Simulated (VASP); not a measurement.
CaMn2P2:

```xyz
5
Lattice="3.7946 0.0000 0.0000 -1.8973 3.2862 0.0000 0.0000 0.0000 6.7817" Properties=species:S:1:pos:R:3 pbc="T T T"
Mn    1.8973    1.0954    2.5998
Mn    0.0000    2.1908    4.1820
Ca    0.0000    0.0000    0.0000
P     0.0000    2.1908    1.9124
P     1.8973    1.0954    4.8693
```

The cell is a database's computed one.

* Program: VASP 6.6.1
* Task: relaxation of cell and atoms
* Functional: PBEsol
* Potentials or basis: VASP PAW PBE potentials, release 64 (Mn_pv, Ca_sv, P)
* Cutoff: 600 eV
* k mesh: 6 × 6 × 3
* Occupations: fermi-dirac, width 0.05 eV
* Spin: collinear spin, ferromagnetic start
* Starting moments: [4.0, 4.0, 0.0, 0.0, 0.0] μB

At the start: pressure -4.9 GPa; volume 16.91 Å³/atom.

Where does the relaxation end?

Over 13 steps the energy falls by 12.7 meV/atom and the volume is 16.14 Å³/atom (-4.6 %); space group P-3m1 (No. 164, to 0.05 Å); moment 3.38 μB per cell.

The path:
| step | energy change (eV) | largest force (eV/Å) | pressure (GPa) | volume (Å³) |
| --- | --- | --- | --- | --- |
| 1 | 0.0000 | 0.3148 | -4.86 | 84.57 |
| 2 | -0.0343 | 0.3677 | 3.60 | 78.44 |
| 3 | -0.0623 | 0.1243 | -0.04 | 80.82 |
| 4 | -0.0623 | 0.1181 | -0.17 | 80.89 |
| 5 | -0.0635 | 0.0448 | -0.05 | 80.72 |
| 6 | -0.0636 | 0.0324 | -0.05 | 80.76 |
| 7 | -0.0636 | 0.0303 | -0.09 | 80.76 |
| 8 | -0.0637 | 0.0134 | 0.03 | 80.66 |
| 9 | -0.0637 | 0.0133 | 0.07 | 80.64 |
| 10 | -0.0637 | 0.0127 | 0.11 | 80.65 |
| 11 | -0.0637 | 0.0132 | 0.11 | 80.65 |
| 12 | -0.0637 | 0.0133 | 0.07 | 80.66 |
| 13 | -0.0637 | 0.0062 | 0.04 | 80.68 |

Final structure:
```
Mn Ca P
1.0
     3.73045    0.00000    0.00000
    -1.86522    3.23066    0.00000
     0.00000    0.00000    6.69444
Mn Ca P
2 1 2
Direct
  0.66667 0.33333 0.38330
  0.33333 0.66667 0.61670
  0.00000 0.00000 0.00000
  0.33333 0.66667 0.28359
  0.66667 0.33333 0.71641
```

Caveat: the PAW data sets were made with another functional, which shifts forces and pressure a little; only a ferromagnetic start was run, and an antiferromagnetic order may lie lower in energy.

Timing: the PBEsol cell relaxation behind this (5 atoms in its input) took 10 min of wall time on one MPI rank of Intel Xeon Platinum 8375C (Ice Lake). Launch command: `mpirun -np 1 vasp_std > vasp.out`. The host was shared, so the time is rough.
